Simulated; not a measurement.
Crystal: CaCo2As2.

```xyz
5
Lattice="-2.0044 2.0044 5.0470 2.0044 -2.0044 5.0470 2.0044 2.0044 -5.0470" Properties=species:S:1:pos:R:3 pbc="T T T"
As    0.0000    0.0000    6.4250
As    0.0000    0.0000    3.6690
Co    2.0044    0.0000    2.5235
Co    0.0000    2.0044    2.5235
Ca    0.0000    0.0000    0.0000
```

The cell is a database's computed one.

- Program: an electronic-structure code
- Task: relaxation of cell and atoms
- Functional: PBE
- Potentials or basis: built-in PAW
- Cutoff: 420 eV (not typed: the program's choice for these potentials)
- k mesh: 7 × 7 × 7
- Occupations: fermi-dirac, width 0.05 eV
- Spin: collinear spin, ferromagnetic start
- Starting moments: [0.0, 0.0, 2.0, 2.0, 0.0] μB

At the start: volume 16.22 Å³/atom.

**Question.** Where does the relaxation end?

**Answer.** It ends after 5 steps and the volume is 16.55 Å³/atom (+2.0 %); space group I4/mmm (No. 139, to 0.05 Å); moment 1.33 μB per cell.

Step by step:
| step | energy change (eV) | largest force (eV/Å) | volume (Å³) |
| --- | --- | --- | --- |
| 1 | 0.0000 | 0.3733 | 81.10 |
| 2 | -0.0172 | 0.1338 | 82.29 |
| 3 | -0.0191 | 0.0036 | 82.69 |
| 4 | -0.0191 | 0.0012 | 82.76 |
| 5 | -0.0197 | 0.0010 | 82.76 |

Final structure:
```
As Co Ca
1.0
    -2.00688    2.00688    5.13680
     2.00688   -2.00688    5.13680
     2.00688    2.00688   -5.13680
As Co Ca
2 2 1
Direct
  0.63514 0.63514 0.00000
  0.36486 0.36486 0.00000
  0.25000 0.75000 0.50000
  0.75000 0.25000 0.50000
  0.00000 0.00000 0.00000
```

Caveat: the plane-wave basis is chosen anew once the cell has moved, so the energies of steps on either side of that aren't comparable.

Run time: the PBE cell relaxation behind this (5 atoms in its input) took 58 s (wall time) on 2 threads of Arm Neoverse V2, with a peak memory of 0.55 GiB. The command was `dft run input.yaml --threads 2 --pin off --max-ram 5632MiB --backend cpu --events-out ev --progress --plain --runs-dir out`. The host was shared, and the program was a development build.
